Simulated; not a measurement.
Sr2ScTaO6, one structure, two calculations

Cell: a Materials Project structure (computed, not necessarily an observed phase), taken as it stands.

```yaml
crystal:
  lattice:
    - [5.73484, 0.00000, 0.00000]
    - [0.00000, 5.76193, 0.00000]
    - [-5.73223, 0.00000, 8.12641]
  atoms:
    - { symbol: Sr, position: [0.74688, 0.52433, 0.75131] }
    - { symbol: Sr, position: [0.25312, 0.47567, 0.24869] }
    - { symbol: Sr, position: [0.25312, 0.02433, 0.74869] }
    - { symbol: Sr, position: [0.74688, 0.97567, 0.25131] }
    - { symbol: Sc, position: [0.00000, 0.00000, 0.00000] }
    - { symbol: Sc, position: [0.00000, 0.50000, 0.50000] }
    - { symbol: Ta, position: [0.50000, 0.00000, 0.50000] }
    - { symbol: Ta, position: [0.50000, 0.50000, 0.00000] }
    - { symbol: O, position: [0.80194, 0.98840, 0.74316] }
    - { symbol: O, position: [0.19806, 0.01160, 0.25684] }
    - { symbol: O, position: [0.19806, 0.48840, 0.75684] }
    - { symbol: O, position: [0.80194, 0.51160, 0.24316] }
    - { symbol: O, position: [0.74324, 0.28698, 0.96990] }
    - { symbol: O, position: [0.25676, 0.71302, 0.03010] }
    - { symbol: O, position: [0.25676, 0.78698, 0.53010] }
    - { symbol: O, position: [0.74324, 0.21302, 0.46990] }
    - { symbol: O, position: [0.68143, 0.77317, 0.96850] }
    - { symbol: O, position: [0.31857, 0.22683, 0.03150] }
    - { symbol: O, position: [0.31857, 0.27317, 0.53150] }
    - { symbol: O, position: [0.68143, 0.72683, 0.46851] }
```

Sites (sets of like atoms) are named by element and the number of their first atom in this list.

First run. Level of theory: DFT, PBE, plane waves and PAW, scalar-relativistic, 420 eV cutoff, Γ-centred 5×4×3 k-points, Fermi–Dirac smearing 0.02 eV.

| site | atom | V_zz (10²¹ V/m²) | η |
| --- | --- | --- | --- |
| Sr | 1 | -3.51 | 0.76 |
| Sc | 5 | 0.25 | 0.51 |
| Ta | 7 | 1.92 | 0.78 |
| O9 | 9 | -0.55 | 0.31 |
| O13 | 13 | -0.70 | 0.40 |
| O17 | 17 | -0.70 | 0.41 |

Second run. The same atoms and settings, except that the functional is r2SCAN and the cutoff is 500 eV.

**Question.** What does the second run give?

**Answer.** 

```tsv
site	atom	V_zz	η	change of V_zz
Sr	1	-3.69	0.77	-0.18
Sc	5	0.23	0.46	-0.02
Ta	7	1.87	0.78	-0.05
O9	9	-0.64	0.54	-0.09
O13	13	-0.78	0.34	-0.08
O17	17	-0.77	0.43	-0.07
```

The largest change of V_zz is on Sr, from -3.51 to -3.69. In per cent, |V_zz| changes by +5 on Sr, -2 on Ta, +10 to +16 on O (all sites that start above 0.5). Where |V_zz| stays above 0.1, η moves most on O9, from 0.31 to 0.54.

Without spin–orbit coupling the gradients at and beside Ta can be off by some per cent, at some sites by more. With these PAW files V_zz is typically within 2 to 3 % of all-electron values, but misses above 10 % occur on Ta.

Of two timed runs behind this (inputs of 20 atoms), the shorter needed 61 s of wall time and the longer 2.1 min, on one thread of Arm Neoverse V2. Launch command: `dft run input.yaml --threads 1 --pin off --max-ram 2560MiB --backend cpu --events-out ev --progress --plain --runs-dir out`. The hosts were shared, so the times are rough. The program was a development build.
